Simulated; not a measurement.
## Calculated gradients and hyperfine constants around a point defect for ZnO with Gd replacing Zn

Defect: Gd replacing Zn, cell charge +1, 32 atoms; a supercell of ZnO (wurtzite type, P6_3mc) built from an entry of the Crystallography Open Database (COD), with the ions relaxed around the defect (PBE).

Space group P3m1 (No. 156); a = 6.4986, c = 10.4114 Å, γ = 120.00°.

```csv
site,Wyckoff,site symmetry,x,y,z
Gd,1a,3m.,0.0000,0.0000,0.2471
Zn2,1a,3m.,0.0000,0.0000,0.7540
Zn3,3d,.m.,0.0004,0.5002,0.2507
Zn4,3d,.m.,0.9947,0.4974,0.7485
Zn9,3d,.m.,0.1712,0.8288,0.9883
Zn10,3d,.m.,0.1702,0.8298,0.5087
Zn15,1c,3m.,0.6667,0.3333,0.0009
Zn16,1c,3m.,0.6667,0.3333,0.4973
O17,3d,.m.,0.1794,0.8206,0.1807
O18,3d,.m.,0.1666,0.8334,0.6958
O23,1c,3m.,0.6667,0.3333,0.1928
O24,1c,3m.,0.6667,0.3333,0.6855
O25,1a,3m.,0.0000,0.0000,0.4560
O26,1a,3m.,0.0000,0.0000,0.9486
O27,3d,.m.,0.0024,0.5012,0.4394
O28,3d,.m.,0.9941,0.4971,0.9378
```

One atom of each set is listed.

The numbers come from a DFT calculation (PBE, plane waves and PAW, scalar-relativistic, collinear spin, 420 eV cutoff, Γ-centred 3×3×2 k-points, Fermi–Dirac smearing 0.01 eV, cell charge +1). Start moments as typed (μB): 7 on each Gd, none on the rest.

C_Q = eQV_zz/h, which is 24.18 MHz for Q = 1 b and V_zz = 10²¹ V/m²; η = (V_xx − V_yy)/V_zz.

Moments used: Q(157Gd) = 1350 mb; Q(17O) = -25.58 mb; Q(67Zn) = 122.0 mb.

A_iso = (2μ₀/3) g_e μB g_N μN ρ_s(0)/(2S h), the Fermi-contact part, from the all-electron spin density at the nucleus; none is given for heavy atoms that carry spin.

The last gradient column comes from a run on the pure host: its own cell of 4 atoms at the same lattice, PBE, 12×12×7 k-points, ions relaxed with PBE. Small differences can come from the two k-meshes. Its pressure is 5 GPa.

(1) What gradients do the nuclei at and around the defect feel?

Results:

(1) The cell carries 7 unpaired electrons (S = 7/2).

```tsv
site	atoms alike	distance (Å)	to the next image (Å)	V_zz (10²¹ V/m²)	η	C_Q (MHz)	V_zz (η) in the pure host	m (μB)	A_iso (MHz)
Gd	1	0.00	6.50	-0.20	0.00	-6.43	Zn 0.52 (0.00)	6.70	–
O17	3	2.13	4.91	-5.82	0.16	3.60	-0.27 (0.00)	-0.01	1.2 (17O)
O25	1	2.18	6.85	-5.55	0.00	3.43	-0.27 (0.00)	-0.01	1.1 (17O)
O26	1	3.11	7.20	-0.45	0.00	0.281	-0.27 (0.00)	0.00	-0.6 (17O)
Zn3	3	3.25	3.25	1.93	0.87	5.70	0.52 (0.00)	0.00	0.0 (67Zn)
Zn9	3	3.31	5.61	3.70	0.60	10.9	0.52 (0.00)	0.00	0.0 (67Zn)
O24	1	5.91	5.91	-0.16	0.00	0.097	-0.27 (0.00)	0.00	0.0 (17O)
Zn4	3	6.12	6.12	0.96	0.77	2.84	0.52 (0.00)	0.00	0.0 (67Zn)
```

The nearest sites are listed, then the nearest (where missing) and the farthest of each element: 8 of 16 sites, with |V_zz| up to 1.96 on the others.

Against the pure host, among the host's own atoms, the gradient tensor moves most on O17 at 2.13 Å, by 5.92 along its most changed direction (V_zz from -0.27 to -5.82, now along another axis); on Zn4, the farthest listed (6.12 Å), it moves by 0.72. On O17 and Zn3 the largest value lies along another axis than in the host, so the two V_zz can't be compared directly.

The impurity has 4 O at 2.13–2.18 Å; also 1 O at 3.11 Å.

The defect repeats with the cell of 32 atoms, so it feels its images. Zn3, O24 and Zn4 lie about as near to a second image as to the first, so V_zz and η there (zeros too) aren't those beside a lone defect. The relaxation keeps the site symmetry 3m of the start, so the impurity can move only along its axis; a start off the site could end lower. A uniform background compensates the cell's charge. Without spin–orbit coupling the gradients at and beside Gd can be off by some per cent, at some sites by more. With a gap of 0.9 eV on this mesh, small gradients can still move by 0.1 × 10²¹ V/m² or more as the k-mesh gets denser. The cell keeps the host's lattice, and with the defect in it the PBE pressure is 10 GPa (in a charged cell this depends on the convention for the mean potential). Where η is near 1 the sign of V_zz means little. Semilocal functionals spread defect spins too far and underestimate core polarisation. Measured constants also hold orbital terms, which on transition-metal ions can be as large as the contact part and opposite in sign. On Gd A_iso is a small difference of large parts, and can be wrong severalfold and even in sign.

Cost: of two timed runs behind this (inputs of 4 to 32 atoms), the shorter took 39 s of wall time and the longer 2.5 min, on 1 to 4 threads of Arm Neoverse N1 or Arm Neoverse V2. Launch command of the longer: `dft run input.yaml --threads 4 --pin off --max-ram 8192MiB --backend cpu --events-out ev --progress --plain --runs-dir out`. The machines were shared with other jobs. The program was a development build.
